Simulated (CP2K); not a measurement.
Runs of CP2K 2026.2 on HfN. Symmetry: Fm-3m, No. 225, cubic system. Conventional cell: a = 4.512 Å, b = 4.512 Å, c = 4.512 Å, α = 90.00°, β = 90.00°, γ = 90.00°. Hf (site symmetry m-3m) has 6 N at 2.26 Å as nearest neighbours. N (site symmetry m-3m) has 6 Hf at 2.26 Å as nearest neighbours. 

```tsv
level	potentials or basis	smearing	EPS_DEFAULT	NGRIDS	points a segment of the path (NPOINTS)	bands added on the path	CUTOFF of the grids	gap on the mesh (eV)	pressure (GPa)
r2SCAN	POTENTIAL_UZH Hf GTH-SCAN-q12, N GTH-SCAN-q5; TZVP-MOLOPT-SCAN-GTH basis	fermi-dirac 0.1 eV	1.0E-9	5	6	4	675 Ry	none	-4.8
PBE	POTENTIAL_UZH Hf GTH-PBE-q12, N GTH-PBE-q5; TZVP-MOLOPT-PBE-GTH basis	fermi-dirac 0.05 eV	1.0E-9	4	10	6	450 Ry	none	(a)
PBEsol	POTENTIAL_UZH Hf GTH-PBE-q12, N GTH-PBE-q5; TZVP-MOLOPT-PBE-GTH basis	fermi-dirac 0.0259 eV	1.0E-9	5	8	4	450 Ry	none	-4.3
LDA	GTH_POTENTIALS Hf GTH-PADE-q12, N GTH-PADE-q5; TZVP-MOLOPT-PBE-GTH basis	fermi-dirac 0.01 eV	1.0E-10	5	8	4	450 Ry	none	-61.3
```

Alike in all rows: task band structure; no spin polarisation; cell as given; k mesh 10 × 10 × 10.

Question: Estimate the missing entries.

Answer: (a) 2.1.

Caveats: spin-orbit coupling is left out, which moves the levels of the heavy elements; the basis of atomic orbitals isn't converged, which shifts pressures, moduli and gaps; the potentials were made for another functional, which shifts forces and pressure (some runs); the pressure on the cell as given is tens of GPa (some runs).

A k mesh can miss the band edges, and the runs leave out spin-orbit coupling on Hf.

A gap of «none» marks a metal or a gap under the smearing width.

Wall time of the runs with 2 atoms in the input: PBEsol band structure, 73 s; PBE band structure, 73 s; LDA band structure, 85 s; r2SCAN band structure, 2.4 min. They ran on one thread of Arm Neoverse V2. Launch command: `OMP_NUM_THREADS=1 cp2k.psmp -i hfn_bands.inp -o hfn_bands.out`. This isn't a like-for-like benchmark. The hosts were shared with other jobs.
